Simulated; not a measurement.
# Elastic constants of SiO2: input and output

The calculation used DFT LDA, scalar-relativistic, plane waves, PAW.

Launched with:
```bash
dft run input.yaml --threads 4 --pin off --max-ram 12288MiB --backend cpu --events-out ev --progress --plain --runs-dir out
```

Input (bare energies are in eV):
```yaml
crystal:
  lattice:
    - [3.9619877095, 2.2874546706, 2.6065188593]
    - [-3.9619877095, 2.2874546706, 2.6065188593]
    - [0.0, -4.5749093412, 2.6065188593]
  atoms:
    - { symbol: Si, position: [0.7153624008, 0.2846375992, 0.5] }
    - { symbol: Si, position: [0.5, 0.7153624008, 0.2846375992] }
    - { symbol: Si, position: [0.2846375992, 0.5, 0.7153624008] }
    - { symbol: O, position: [0.3090247473, 0.6909752527, 0.5] }
    - { symbol: O, position: [0.5, 0.3090247473, 0.6909752527] }
    - { symbol: O, position: [0.6909752527, 0.5, 0.3090247473] }
    - { symbol: O, position: [0.0, 0.3334793844, 0.6665206156] }
    - { symbol: O, position: [0.6665206156, 0.0, 0.3334793844] }
    - { symbol: O, position: [0.3334793844, 0.6665206156, 0.0] }
basis:
  ecutwfc: 420
kpoints:
  mp_grid: { grid: [6, 6, 6] }
hamiltonian:
  xc: lda
scf:
  occupations: { method: fixed }
output:
  forces: true
  stress: true
  eigenvalues: true
  polarization: {}
elastic:
  mode: relaxed_ion
  stencil: two_point
```

From the output:
```
--- Elastic constants: 3 strain directions × 2 members + reference (group order 6) ---
  dense FFT box of the reference and of every strained cell: 36×36×36
  strains applied: 11, 33, 23; error gains: componentwise 1.00 (the most a stress slope's error grows in a printed constant), spectral 1.41 (1 for all six strains in a standard setting)
  reference relaxed by the batch: 4 steps; max|allowed force component| 6.84e-4 eV/Å at the deck's positions, 2.51e-5 at the last accepted step, 2.51e-5 by the solve of record
  largest displacement 5.4e-5 Å; the constants are those of the deck's cell at these positions:
  atoms:
    - { symbol: Si, position: [0.715362231849123, 0.28463776815087727, 0.5000000000000001] }
    - { symbol: Si, position: [0.5000000000000001, 0.715362231849123, 0.28463776815087727] }
    - { symbol: Si, position: [0.28463776815087716, 0.49999999999999994, 0.7153622318491228] }
    - { symbol: O, position: [0.3090234562466895, 0.6909765437533107, 0.5000000000000001] }
    - { symbol: O, position: [0.5000000000000001, 0.3090234562466895, 0.6909765437533107] }
    - { symbol: O, position: [0.6909765437533107, 0.5, 0.3090234562466895] }
    - { symbol: O, position: [0.0, 0.3334725865285946, 0.6665274134714055] }
    - { symbol: O, position: [0.6665274134714055, 0.0, 0.3334725865285945] }
    - { symbol: O, position: [0.3334725865285945, 0.6665274134714055, 5.551115123125783e-17] }
  C = ∂σ_k/∂η_j (tension-positive GPa; Voigt order 11 22 33 23 13 12):
        76.281     30.664     62.919     22.502     -0.000      0.000
        30.664     76.281     62.919    -22.502     -0.000     -0.000
        62.887     62.887    235.129     -0.000     -0.000      0.000
        22.500    -22.500     -0.000     41.050      0.000     -0.000
         0.000      0.000      0.000      0.000     41.050     22.500
         0.000     -0.000     -0.000      0.000     22.502     22.809
  reference stress σ⁰ (GPa):      0.008      0.008      0.002     -0.000      0.000      0.000
  C* (energy form; C + prestress term) asymmetry max|C*_kj − C*_jk| = 3.828e-2 GPa — a small one proves nothing (zero by symmetry where the batch's group is 432, −43m or m−3m); a large one is finite-difference/SCF noise where every solve ...
  moduli (Voigt/Reuss/Hill, GPa): K = 77.85/52.93/65.39   G = 36.40/15.43/25.91   E = 68.67   ν = 0.325
  mechanically stable: yes (min eigenvalue of sym C = 7.65 GPa)
  e, the proper piezoelectric tensor (elastic.mode: relaxed_ion; C/m²; rows x y z; Voigt order 11 22 33 23 13 12):
       0.03018   -0.03018    0.00000    0.02233   -0.00000    0.00000
       0.00000   -0.00000    0.00000    0.00000   -0.02233   -0.03018
       0.00000   -0.00000    0.00000    0.00000   -0.00000   -0.00000
  ±, each entry's uncertainty from the finite density of the strings (C/m²), an estimate: the size of the correction for it that the entry includes:
       0.00144    0.00144    0.00000    0.00017    0.00000    0.00000
       0.00000    0.00000    0.00000    0.00000    0.00017    0.00144
       0.00000    0.00000    0.00000    0.00000    0.00000    0.00000
  the group's symmetry takes up to 1.5e-8 C/m² out of the measured responses: error of the strings' finite density and of the mesh across them, as far as it breaks the symmetry (raise kpoints.mp_grid and any string_points); the largest step ...
  strain η (Voigt 11):  stress-route row diagonal C_11 = 76.28 GPa, energy-path curvature d²(F+E_count+ΔE)/dδ²/Ω₀ = 76.58 GPa
         δ    σ_11 (GPa) F (eV) n_scf n_hpsi n_pw
    -2.000e-3      -0.1435       -5167.7758716       2   16739   2791   relax 5 steps, max|allowed force component| 2.34e-5 eV/Å
     2.000e-3       0.1616       -5167.7759428       2   16861   2799   relax 5 steps, max|allowed force component| 2.42e-5 eV/Å
  strain η (Voigt 33):  stress-route row diagonal C_33 = 235.13 GPa, energy-path curvature d²(F+E_count+ΔE)/dδ²/Ω₀ = 235.30 GPa
         δ    σ_33 (GPa) F (eV) n_scf n_hpsi n_pw
    -2.000e-3      -0.4684       -5167.7755105       2    7819   2790   relax 5 steps, max|allowed force component| 4.07e-5 eV/Å
     2.000e-3       0.4722       -5167.7756577       2    7841   2799   relax 5 steps, max|allowed force component| 4.80e-5 eV/Å
  strain η (Voigt 23):  stress-route row diagonal C_44 = 41.05 GPa, energy-path curvature d²(F+E_count+ΔE)/dδ²/Ω₀ = 41.38 GPa
         δ    σ_23 (GPa) F (eV) n_scf n_hpsi n_pw
    -2.000e-3      -0.0820       -5167.7759731       2   16585   2795   relax 6 steps, max|allowed force component| 2.61e-5 eV/Å
     2.000e-3       0.0822       -5167.7759518       2   16580   2794   relax 6 steps, max|allowed force component| 2.14e-5 eV/Å
--- Formal polarisation (Berry phase): one branch of a lattice of values; only differences between neighbouring runs are physical ---
  axis mesh electronic ionic p = total spread (rad) least overlap resolved gap  δp at fixed H ≤   (phases in cycles; p mod 2; gap in eV; gap and δp judge the states as solved, not the mesh's step, its ...
  b1    6×6×6          -0.00000000    21.00000000    21.00000000      0.016658         0.9808        5.5879           2.1e-6
  b2    6×6×6           0.00000000    21.00000000    21.00000000      0.016658         0.9808        5.5879           2.1e-6
  b3    6×6×6           0.00000000    21.00000000    21.00000000      0.016658         0.9808        5.5879           2.1e-6
  quantum along a1:   0.07429817 e/Å² =   119.038796 µC/cm²
  quantum along a2:   0.07429817 e/Å² =   119.038796 µC/cm²
  quantum along a3:   0.07429817 e/Å² =   119.038796 µC/cm²
  P = ( -0.00000000,  -0.00000000,   1.15857373) e/Å² = (   -0.000000,    -0.000000,  1856.239766) µC/cm²  (mod the quanta)
```

The run took 2 min on 4 threads of Intel(R) Xeon(R) 6975P-C (Granite Rapids), with other jobs on the host, peak memory 0.74 GiB.

This form isn't the usual stable structure of the compound.